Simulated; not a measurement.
What is wrong with this input? (Ni3Ge)

Someone meant to compute Ni3Ge with PBEsol, plane waves and PAW and wrote this input.

```yaml
crystal:
  lattice:
    - [1.8681716116, 0.0, 0.0]
    - [0.0, 1.8681716116, 0.0]
    - [0.0, 0.0, 1.8681716116]
  atoms:
    - { symbol: Ni, position: [0.5, 0.0, 0.5] }
    - { symbol: Ni, position: [0.0, 0.5, 0.5] }
    - { symbol: Ni, position: [0.5, 0.5, 0.0] }
    - { symbol: Ge, position: [0.0, 0.0, 0.0] }
basis:
  ecutwfc: 420
kpoints:
  mp_grid: { grid: [12, 12, 12] }
hamiltonian:
  xc: pbesol
scf:
  occupations: { method: gaussian, width: 0.1 }
  max_iter: 70
output:
  forces: true
  stress: true
  eigenvalues: true
```

Command:

```bash
dft run input.yaml --threads 1 --pin off --max-ram 2560MiB --backend cpu --events-out ev --progress --plain --runs-dir out
```

The program printed (HF is the Harris–Foulkes energy, dr2 the density residual in eV):

```text
Pseudopotential: Ni, paw, valence charge 18, recommended cutoff 420 eV (normal)
Pseudopotential: Ge, paw, valence charge 14, recommended cutoff 420 eV (normal)
Crystal: 4 atoms, lattice volume = 6.520 Å³
Basis set: ecut = 420 eV, 123 PW (Γ), exchange–correlation on 30×30×30 points (8 copies of the dense FFT grid, shifted against one another)
Bands: 41, of which v1, the nominal top of the filled ones, is band 34 counted from 1 (33 counted from 0)
Symmetry: 48 space group operations
Space group: Pm-3m (ITA 221), of the structure as read, at distance tolerance 1.9e-5 Å
k-points: 84 of 1728
PAW frozen core: Ni, regenerated for the run's functional, and the local potential with it (the file was generated under x = pbe(κ = 0.804, μ = 0.2195), c = pbe(β = 0.0667))
PAW frozen core: Ge, regenerated for the run's functional, and the local potential with it (the file was generated under x = pbe(κ = 0.804, μ = 0.2195), c = pbe(β = 0.0667))
Initial density: superposition of atomic densities, corrected by the library's trained network
SCF iter   1: HF=-21035.766820 eV  Δρ=3.54e0  dr2=1.51e2
SCF iter   2: HF=-21188.402175 eV  Δρ=6.47e-1  dr2=8.08e0
SCF iter   3: HF=-21140.632667 eV  Δρ=6.11e-1  dr2=7.66e0
SCF iter   4: HF=-21143.096915 eV  Δρ=1.13e-1  dr2=5.58e-1
   ...
SCF iter   7: HF=-21142.308020 eV  Δρ=3.33e-4  dr2=1.03e-6
SCF iter   8: HF=-21142.307973 eV  Δρ=4.22e-5  dr2=1.34e-8
SCF iter   9: F=-21142.307973 eV  HF=-21142.307973 eV  Δρ=4.39e-6  dr2=3.81e-10
Error: refused after 9 iterations: one_centre_occupation = 2.31e0 (threshold 2.00e0); read on the Ni atom at site 0 (counted from 0), in its partial waves of l = 1. The loop had accepted its state. The figure is how many electrons the atom's PAW partial-wave expansion lays in one spin orbital inside its sphere …
```

Task: What is the cause?
A. No spin polarisation on a magnet
B. Cartesian positions typed as fractional ones
C. Too few SCF iterations allowed
D. A total moment locked at a wrong value
E. Lattice vectors converted from bohr twice

Result: E. Every length is 0.529 of its true value, so the cell is crushed to 15 % of its volume. The cure is the vectors in angstrom.

Mended input, as a difference (which also takes the iteration limit of the reference run):

```diff
 crystal:
   lattice:
-    - [1.8681716116, 0.0, 0.0]
-    - [0.0, 1.8681716116, 0.0]
-    - [0.0, 0.0, 1.8681716116]
+    - [3.5303341067, 0.0, 0.0]
+    - [0.0, 3.5303341067, 0.0]
+    - [0.0, 0.0, 3.5303341067]
 scf:
-  max_iter: 70
```

The mended run converges, with a pressure of -0.99 GPa, no gap.

Time of the mended run: 21 s on 1 thread of Intel(R) Xeon(R) Processor @ 2.50GHz (Skylake/Cascade Lake), on a shared host, peak memory 0.43 GiB.